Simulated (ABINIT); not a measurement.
# SnSb (Stistaite) (R-3m) in ABINIT: further runs

The runs below take SnSb (Stistaite) through band structure, equation of state, with PBEsol, LDA, PW91, LDA-PZ, revPBE.

Program: ABINIT 10.8.3 (patched build). These are calculated values, not measurements. Logs are shortened: lines on timing, memory, paths and dates and some standing lists are left out, and cuts for length are marked. The log counts tension as positive stress, the text compression.

## 1. The structure

Symmetry: R-3m, No. 166, trigonal system. Conventional cell: a = 4.307 Å, b = 4.307 Å, c = 10.721 Å, α = 90.00°, β = 90.00°, γ = 120.00°. Sb (site symmetry -3m) is surrounded by 6 Sn at 3.06 Å. Around Sn (site symmetry -3m) lie 6 Sb at 3.06 Å.

## 2. Band structure, PBEsol

File run.abi:

```
# Datasets: ground state, then fixed potential
ndtset 2

# Pseudopotentials
pp_dirpath "./"
pseudos "Sb.GGA_PBE-JTH_sp.xml, Sn.GGA_PBE-JTH_sp.xml"

# Structure
acell 4.3536877278 4.3536877278 4.3536877278 Angstrom
rprim
     0.4946185433     0.2855681491     0.8208552423
    -0.4946185433     0.2855681491     0.8208552423
     0.0000000000    -0.5711362982     0.8208552423
ntypat 2
znucl 51 50
natom 2
typat 1 2
xred
     0.5000000000     0.5000000000     0.5000000000
     0.0000000000     0.0000000000     0.0000000000

# Plane-wave basis
ecut 20.0
pawecutdg 40.0

# Exchange and correlation
ixc -116133

# Bands and occupations
occopt 3
tsmear 0.00183747

# SCF cycle
nstep 100

# Output
iomode 3
prtwf 0
prteig 0
prtebands 0
enunit 1
prtden1 1
prtvha1 1
prtvclmb1 1
prtpot1 1

# Dataset 1
kptopt1 1
ngkpt1 8 8 8
nshiftk1 1
shiftk1 0.0 0.0 0.0
nband1 9
tolvrs1 1.0e-9

# Dataset 2: bands along G-L-B1
iscf2 -2
getden2 1
nband2 13
nbdbuf2 2
tolwfr2 1.0e-12
kptopt2 -2
ndivsm2 8
prteig2 1
kptbounds2
     0.0000000000     0.0000000000     0.0000000000
     0.5000000000     0.0000000000     0.0000000000
     0.5000000000     0.2473520975    -0.2473520975
```

Potentials or basis: JTH PAW PBE v2.0 sp.

The run is started by

```bash
> abinit run.abi > log 2>&1
```

run.abo:

```text
.Version 10.8.3 of ABINIT
 DATASET    1 : space group R-3 m (#166); Bravais hR (rhombohedral)
================================================================================
 Values of the parameters that define the memory need for DATASET  1.
     intxc =       0    ionmov =       0      iscf =      17    lmnmax =      13
     lnmax =       5     mgfft =      36  mpssoang =       3    mqgrid =    3001
     natom =       2  nloc_mem =       2    nspden =       1   nspinor =       1
    nsppol =       1      nsym =      12    n1xccc =       1    ntypat =       2
    occopt =       3   xclevel =       2
       mpw =        1675          nfft =       46656          nkpt =          65
 PAW method is used; the additional fine FFT grid is defined by:
   mgfftf=        48    nfftf =    110592
================================================================================
================================================================================

 DATASET    2 : space group R-3 m (#166); Bravais hR (rhombohedral)
================================================================================
 Values of the parameters that define the memory need for DATASET  2.
     intxc =       0    ionmov =       0      iscf =      -2    lmnmax =      13
     lnmax =       5     mgfft =      36  mpssoang =       3    mqgrid =    3001
     natom =       2  nloc_mem =       2    nspden =       1   nspinor =       1
    nsppol =       1      nsym =      12    n1xccc =       1    ntypat =       2
    occopt =       3   xclevel =       2
       mpw =        1662          nfft =       46656          nkpt =          19
 PAW method is used; the additional fine FFT grid is defined by:
   mgfftf=        48    nfftf =    110592
================================================================================
================================================================================

--------------------------------------------------------------------------------
------------- Echo of variables that govern the present computation ------------
--------------------------------------------------------------------------------
 -outvars: echo values of preprocessed input variables --------
            acell      8.2272774433E+00  8.2272774433E+00  8.2272774433E+00 Bohr
              amu      1.21753000E+02  1.18710000E+02
             ecut      2.00000000E+01 Hartree
           enunit           1
           getden1          0
           getden2          1
             iscf1         17
             iscf2         -2
                       outvar_i_n : Printing only first  50 k-points.
              ixc     -116133
           jdtset        1    2
                       outvar_i_n : Printing only first  50 k-points.
           kptopt1          1
           kptopt2         -2
         kptrlatt        8    0    0      0    8    0      0    0    8
          kptrlen1     6.51098237E+01
          kptrlen2     3.00000000E+01
            natom           2
            nband1          9
            nband2         13
           nbdbuf1          0
           nbdbuf2          2
           ndtset           2
           ndivsm1          0
           ndivsm2          8
            ngfft          36      36      36
          ngfftdg          48      48      48
             nkpt1         65
             nkpt2         19
            nstep         100
             nsym          12
           ntypat           2
                       prtocc : prtvol=0, do not print more k-points.
           occopt           3
        pawecutdg      4.00000000E+01 Hartree
         pawxcdev           0
        prtebands           0
           prteig1          0
           prteig2          1
           prtpot1          1
           prtpot2          0
         prtvclmb1          1
         prtvclmb2          0
           prtvha1          1
           prtvha2          0
            prtwf           0
            rprim      4.9461854330E-01  2.8556814910E-01  8.2085524230E-01
[... 40 lines left out ...]
etotal    :  -9.29546213E+00
entropy   :   0.00000000E+00
fermie    :  -3.27469570E-01
cartesian_stress_tensor: null
pressure_GPa: null
xred      :
- [  5.0000E-01,   5.0000E-01,   5.0000E-01, Sb]
- [  0.0000E+00,   0.0000E+00,   0.0000E+00, Sn]
cartesian_forces: null
force_length_stats: {min: null, max: null, mean: null, }
...

 Integrated electronic density in atomic spheres:
 ------------------------------------------------
 Atom  Sphere_radius  Integrated_density
    1        2.30676          2.28540474
    2        2.70162          2.39993514

================================================================================

 ----iterations are completed or convergence reached----

 Mean square residual over all n,k,spin=   60.105E-14; max=  99.507E-14
 reduced coordinates (array xred) for    2 atoms
       0.500000000000      0.500000000000      0.500000000000
       0.000000000000      0.000000000000      0.000000000000

 cartesian coordinates (angstrom) at end:
    1     -0.00000000000000     0.00000000000000     5.36062109205271
    2      0.00000000000000     0.00000000000000     0.00000000000000
 length scales=  8.227277443268  8.227277443268  8.227277443268 bohr
              =  4.353687727800  4.353687727800  4.353687727800 angstroms
 Eigenvalues (   eV  ) for nkpt=  19  k points:
 kpt#   1, nband= 13, wtk=  1.00000, kpt=  0.0000  0.0000  0.0000 (reduced coord)
 -20.60945  -11.24966   -9.71971   -9.52195   -9.52195   -4.12994   -4.12994   -4.06234
  -3.46910   -3.24578   -3.24578   -1.45780   -0.59873
 kpt#   2, nband= 13, wtk=  1.00000, kpt=  0.0500  0.0000  0.0000 (reduced coord)
 -20.58095  -11.50843   -9.70256   -9.52134   -9.34450   -4.30405   -4.27921   -4.22925
  -3.41505   -3.29666   -3.18012   -1.18785   -0.36647
 kpt#   3, nband= 13, wtk=  1.00000, kpt=  0.1000  0.0000  0.0000 (reduced coord)
 -20.49563  -12.08133   -9.68736   -9.51787   -8.97846   -4.72585   -4.69956   -4.57705
  -3.41113   -3.19446   -2.99147   -0.51217    0.22182
 kpt#   4, nband= 13, wtk=  1.00000, kpt=  0.1500  0.0000  0.0000 (reduced coord)
 -20.35404  -12.76746   -9.66694   -9.50707   -8.62589   -5.24884   -5.23647   -4.99596
  -3.37303   -2.90019   -2.68800    0.40673    1.00468
 kpt#   5, nband= 13, wtk=  1.00000, kpt=  0.2000  0.0000  0.0000 (reduced coord)
 -20.15726  -13.49125   -9.63209   -9.48292   -8.35210   -5.79318   -5.79059   -5.43304
  -3.16668   -2.49383   -2.27610    1.48988    1.93343
 kpt#   6, nband= 13, wtk=  1.00000, kpt=  0.2500  0.0000  0.0000 (reduced coord)
 -19.90725  -14.21808   -9.57652   -9.43948   -8.15941   -6.32935   -6.31193   -5.85631
[... 26 lines left out ...]
 -18.09292  -16.49087  -11.71786  -11.44274   -8.25033   -7.59807   -4.12453   -3.56756
  -1.59512   -1.24160    1.91667    2.07322    5.27841
 kpt#  16, nband= 13, wtk=  1.00000, kpt=  0.5000  0.1546 -0.1546 (reduced coord)
 -17.95743  -16.28769  -12.29438  -12.08860   -8.13430   -7.43345   -3.18396   -2.64015
  -2.09281   -1.72623    2.31937    2.47978    4.99718
 kpt#  17, nband= 13, wtk=  1.00000, kpt=  0.5000  0.1855 -0.1855 (reduced coord)
 -17.83044  -16.07854  -12.74190  -12.62188   -8.01603   -7.26858   -2.75378   -2.62219
  -1.70990   -1.68376    2.89021    3.01996    4.45099
 kpt#  18, nband= 13, wtk=  1.00000, kpt=  0.5000  0.2164 -0.2164 (reduced coord)
 -17.73826  -15.90868  -13.03137  -12.99209   -7.91787   -7.13125   -2.89537   -2.89355
  -1.14968   -1.14311    3.66082    3.71071    4.03062
 kpt#  19, nband= 13, wtk=  1.00000, kpt=  0.5000  0.2474 -0.2474 (reduced coord)
 -17.70568  -15.84187  -13.13663  -13.13313   -7.86052   -7.05242   -3.02176   -3.01011
  -0.89800   -0.85659    3.77075    4.32782    4.51019

== END DATASET(S) ==============================================================
================================================================================

 -outvars: echo values of variables after computation  --------
            acell      8.2272774433E+00  8.2272774433E+00  8.2272774433E+00 Bohr
           etotal1    -9.2954621341E+00
            fcart1    -0.0000000000E+00 -0.0000000000E+00 -0.0000000000E+00
                      -0.0000000000E+00 -0.0000000000E+00 -0.0000000000E+00
            rprim      4.9461854330E-01  2.8556814910E-01  8.2085524230E-01
                      -4.9461854330E-01  2.8556814910E-01  8.2085524230E-01
                       0.0000000000E+00 -5.7113629820E-01  8.2085524230E-01
           strten1     1.9986963393E-05  1.9986965235E-05  4.7531301611E-05
                       0.0000000000E+00  0.0000000000E+00  0.0000000000E+00
           xangst     -4.0751668408E-18  4.1060516120E-17  5.3606210921E+00
                       0.0000000000E+00  0.0000000000E+00  0.0000000000E+00
             xred      5.0000000000E-01  5.0000000000E-01  5.0000000000E-01
                       0.0000000000E+00  0.0000000000E+00  0.0000000000E+00
 Calculation completed.
```

It took 52 s on 1 thread of Intel Xeon Platinum 8259CL at 2.50GHz (Skylake/Cascade Lake), shared host; peak memory 0.16 GiB.

What came out:

```
Free energy                                           : -252.9424 eV
Band gap on the k mesh                                : none (metal or under the smearing width)
Valence electrons inside the program's atomic spheres : Sb 2.29; Sn 2.40
```

Levels at the corners of the path, in eV from the Fermi level:
| point | band 1 | band 2 | band 3 | band 4 | band 5 | band 6 | band 7 | band 8 | band 9 |
| --- | --- | --- | --- | --- | --- | --- | --- | --- | --- |
| Γ | -11.70 | -2.34 | -0.81 | -0.61 | -0.61 | 4.78 | 4.78 | 4.85 | 5.44 |
| L | -9.48 | -7.99 | -0.19 | -0.12 | 0.90 | 1.00 | 1.29 | 1.68 | 9.57 |
| B1 | -8.79 | -6.93 | -4.23 | -4.22 | 1.05 | 1.86 | 5.89 | 5.90 | 8.01 |

Caveat: the cutoff is too short for stress, so the log's stress isn't used; the PAW data sets were made with another functional, which shifts forces and pressure a little; spin-orbit coupling is left out, which moves the levels of the heavy elements; this set keeps more shells in the core, which shifts pressures and gaps.

## 3. Equation of state, LDA

File run.abi:

```
# Datasets: one volume each
ndtset 7
getwfk -1
scalecart1 3*0.9795861087
scalecart2 3*0.9864848297
scalecart3 3*0.9932883884
scalecart4 3*1.0000000000
scalecart5 3*1.0066227096
scalecart6 3*1.0131594038
scalecart7 3*1.0196128224

# Pseudopotentials
pp_dirpath "./"
pseudos "Sb.hgh, Sn.hgh"

# Structure
acell 3*1.0
rprim
     4.0693639815     2.3494483902     6.7534038148
    -4.0693639815     2.3494483902     6.7534038148
     0.0000000000    -4.6988967803     6.7534038148
ntypat 2
znucl 51 50
natom 2
typat 1 2
xred
     0.5000000000     0.5000000000     0.5000000000
     0.0000000000     0.0000000000     0.0000000000

# Plane-wave basis
ecut 16.0

# k points
kptopt 1
ngkpt 8 8 8
nshiftk 1
shiftk 0.0 0.0 0.0

# Exchange and correlation
ixc 7

# Bands and occupations
nband 9
occopt 3
tsmear 0.05 eV

# SCF cycle
nstep 100
tolvrs 1.0e-10

# Output
iomode 3
prtwf 1
prtden 0
prteig 0
prtebands 0
enunit 2
```

Potentials or basis: HGH LDA.

The run is started by

```bash
> abinit run.abi > log 2>&1
```

It took 2.1 min on 1 thread of Intel Xeon Platinum 8259CL at 2.50GHz (Skylake/Cascade Lake), shared host; peak memory 0.11 GiB.

Results (log left out):

```yaml
Equilibrium_volume: 27.35 Å³/atom
Bulk_modulus_at_fixed_shape_and_positions: 61 GPa
Pressure_derivative_of_the_bulk_modulus: 4.9
```

Energy against volume, from the lowest point:
```
volume (Å³/atom)  energy (meV/atom)
          26.982               0.68
          27.556               0.00
          28.130               3.76
          28.704              11.40
          29.278              22.47
          29.852              36.57
          30.426              53.36
```

Caveat: pressures at fixed basis lie under the slope of the energies; the cell was scaled at fixed shape and fractional positions, which overstates the stiffness of a crystal with free parameters, most of all of layers and chains; HGH potentials are hard and often keep d shells in the core, so these values are rough.

## 4. Band structure, PW91

File run.abi:

```
# Datasets: ground state, then fixed potential
ndtset 2

# Pseudopotentials
pp_dirpath "./"
pseudos "Sb.GGA_PBE-JTH.xml, Sn.GGA_PBE-JTH.xml"

# Structure
acell 3*1.0
rprim
     4.0693639815     2.3494483902     6.7534038148
    -4.0693639815     2.3494483902     6.7534038148
     0.0000000000    -4.6988967803     6.7534038148
ntypat 2
znucl 51 50
natom 2
typat 1 2
xcart
     0.0000000000     0.0000000001     5.3606210922
     0.0000000000     0.0000000000     0.0000000000 Angstrom

# Plane-wave basis
ecut 15.0
pawecutdg 30.0

# Exchange and correlation
ixc -109134

# Bands and occupations
occopt 3
tsmear 0.05 eV

# SCF cycle
nstep 100

# Output
iomode 3
prtwf 0
prteig 0
prtebands 0
enunit 1
prtden1 1
prtvha1 1
prtvclmb1 1
prtpot1 1

# Dataset 1
kptopt1 1
ngkpt1 8 8 8
nshiftk1 1
shiftk1 0.0 0.0 0.0
nband1 19
tolvrs1 1.0e-9

# Dataset 2: bands along G-L-B1
iscf2 -2
getden2 1
nband2 23
nbdbuf2 2
tolwfr2 1.0e-12
kptopt2 -2
ndivsm2 8
prteig2 1
prtvol2 -3
kptbounds2
     0.0000000000     0.0000000000     0.0000000000
     0.5000000000     0.0000000000     0.0000000000
     0.5000000000     0.2473520975    -0.2473520975
```

Potentials or basis: JTH PAW PBE v2.0.

The run is started by

```bash
> abinit run.abi > log 2>&1
```

It took 80 s on 1 thread of Intel Xeon Platinum 8259CL at 2.50GHz (Skylake/Cascade Lake), shared host; peak memory 0.14 GiB.

The run converged. Its results:

* Free energy: -4148.5380 eV
* Band gap on the k mesh: none (metal or under the smearing width)
* Valence electrons inside the program's atomic spheres: Sb 12.46; Sn 11.89

Levels at the corners of the path, in eV from the Fermi level:
```
point  band 12  band 13  band 14  band 15  band 16  band 17
    Γ    -2.39    -0.86    -0.66    -0.66     4.62     4.62
    L    -7.99    -0.16    -0.09     0.92     1.01     1.32
   B1    -6.93    -4.18    -4.18     1.04     1.83     5.81
```

Caveat: the cutoff is too short for stress, so the log's stress isn't used; the PAW data sets were made with another functional, which shifts forces and pressure a little; spin-orbit coupling is left out, which moves the levels of the heavy elements.

## 5. Band structure, LDA-PZ

File run.abi:

```
# Datasets: ground state, then fixed potential
ndtset 2

# Pseudopotentials
pp_dirpath "./"
pseudos "Sb.LDA_PW-JTH.xml, Sn.LDA_PW-JTH.xml"

# Structure
acell 3*1.0 Angstrom
rprim
     2.1534146819     1.2432745463     3.5737473948
    -2.1534146819     1.2432745463     3.5737473948
     0.0000000000    -2.4865490925     3.5737473948
ntypat 2
znucl 51 50
natom 2
typat 1 2
xred
     0.5000000000     0.5000000000     0.5000000000
     0.0000000000     0.0000000000     0.0000000000

# Plane-wave basis
ecut 15.0
pawecutdg 30.0

# Exchange and correlation
ixc 2

# Bands and occupations
occopt 3
tsmear 0.05 eV

# SCF cycle
nstep 100

# Output
iomode 3
prtwf 0
prteig 0
prtebands 0
enunit 1
prtden1 1
prtvha1 1
prtvclmb1 1
prtpot1 1

# Dataset 1
kptopt1 1
ngkpt1 8 8 8
nshiftk1 1
shiftk1 0.0 0.0 0.0
nband1 19
tolvrs1 1.0e-9

# Dataset 2: bands along G-L-B1
iscf2 -2
getden2 1
nband2 23
nbdbuf2 2
tolwfr2 1.0e-12
kptopt2 -2
ndivsm2 6
prteig2 1
kptbounds2
     0.0000000000     0.0000000000     0.0000000000
     0.5000000000     0.0000000000     0.0000000000
     0.5000000000     0.2473520975    -0.2473520975
```

Potentials or basis: JTH PAW LDA v2.0.

The run is started by

```bash
> abinit run.abi > log 2>&1
```

Wall time 63 s (1 thread of Intel Xeon Platinum 8259CL at 2.50GHz (Skylake/Cascade Lake), shared host); peak memory 0.12 GiB.

The run converged. Its results:

```yaml
Free_energy: -4153.8604 eV
Band_gap_on_the_k_mesh: none (metal or under the smearing width)
Valence_electrons_inside_the_program's_atomic_spheres: Sb 12.47; Sn 11.90
```

Levels at the corners of the path, in eV from the Fermi level:
| point | band 11 | band 12 | band 13 | band 14 | band 15 | band 16 | band 17 | band 18 |
| --- | --- | --- | --- | --- | --- | --- | --- | --- |
| Γ | -11.71 | -2.51 | -0.85 | -0.65 | -0.65 | 4.59 | 4.59 | 4.65 |
| L | -9.51 | -8.02 | -0.14 | -0.07 | 0.92 | 1.01 | 1.27 | 1.59 |
| B1 | -8.80 | -6.97 | -4.16 | -4.16 | 1.04 | 1.81 | 5.83 | 5.84 |

Caveat: the cutoff is too short for stress, so the log's stress isn't used; spin-orbit coupling is left out, which moves the levels of the heavy elements.

## 6. Band structure, revPBE

Edit run.abi of step 5 so:

```diff
@@ -5,3 +5,3 @@
 pp_dirpath "./"
-pseudos "Sb.LDA_PW-JTH.xml, Sn.LDA_PW-JTH.xml"
+pseudos "Sb.GGA_PBE-JTH.xml, Sn.GGA_PBE-JTH.xml"
 
@@ -22,3 +22,3 @@
 # Plane-wave basis
-ecut 15.0
+ecut 408.170794 eV
 pawecutdg 30.0
@@ -26,3 +26,3 @@
 # Exchange and correlation
-ixc 2
+ixc 14
 
@@ -30,3 +30,3 @@
 occopt 3
-tsmear 0.05 eV
+tsmear 0.00183747
 
@@ -42,5 +42,2 @@
 prtden1 1
-prtvha1 1
-prtvclmb1 1
-prtpot1 1
 
@@ -61,3 +58,3 @@
 kptopt2 -2
-ndivsm2 6
+ndivsm2 8
 prteig2 1
```

Potentials or basis: JTH PAW PBE v2.0.

The run is started by

```bash
> abinit run.abi > log 2>&1
```

Run time: 77 s. Hardware: 1 thread of Intel Xeon Platinum 8259CL at 2.50GHz (Skylake/Cascade Lake), shared host; peak memory 0.14 GiB.

It converged, with:

* Free energy: -4142.6277 eV
* Band gap on the k mesh: none (metal or under the smearing width)
* Valence electrons inside the program's atomic spheres: Sb 12.45; Sn 11.87

Levels at the corners of the path, in eV from the Fermi level:
| point | band 10 | band 11 | band 12 | band 13 | band 14 | band 15 | band 16 | band 17 | band 18 | band 19 |
| --- | --- | --- | --- | --- | --- | --- | --- | --- | --- | --- |
| Γ | -21.37 | -11.68 | -2.28 | -0.87 | -0.67 | -0.67 | 4.64 | 4.64 | 4.70 | 5.35 |
| L | -21.36 | -9.46 | -7.98 | -0.18 | -0.11 | 0.91 | 1.00 | 1.33 | 1.66 | 9.49 |
| B1 | -21.36 | -8.73 | -6.89 | -4.21 | -4.21 | 1.05 | 1.84 | 5.76 | 5.77 | 7.94 |

Caveat: the cutoff is too short for stress, so the log's stress isn't used; the PAW data sets were made with another functional, which shifts forces and pressure a little; spin-orbit coupling is left out, which moves the levels of the heavy elements.

## 7. Overview

```tsv
level	potentials or basis	cutoff (eV)	fine-grid cutoff	gap on the mesh (eV)
PBEsol	JTH PAW PBE v2.0 sp	544	1088.46 eV	none
PW91	JTH PAW PBE v2.0	408	816.342 eV	none
LDA-PZ	JTH PAW LDA v2.0	408	816.342 eV	none
revPBE	JTH PAW PBE v2.0	408	816.342 eV	none
```

Alike in all rows: task band structure; no spin polarisation; cell as given; k mesh 8 × 8 × 8; smearing fermi-dirac 0.05 eV.

Caveats: spin-orbit coupling is left out, which moves the levels of the heavy elements; the PAW data sets were made with another functional, which shifts forces and pressure a little (some runs); this set keeps more shells in the core, which shifts pressures and gaps (some runs).

Absolute energies hang on the potentials; compare differences alone.
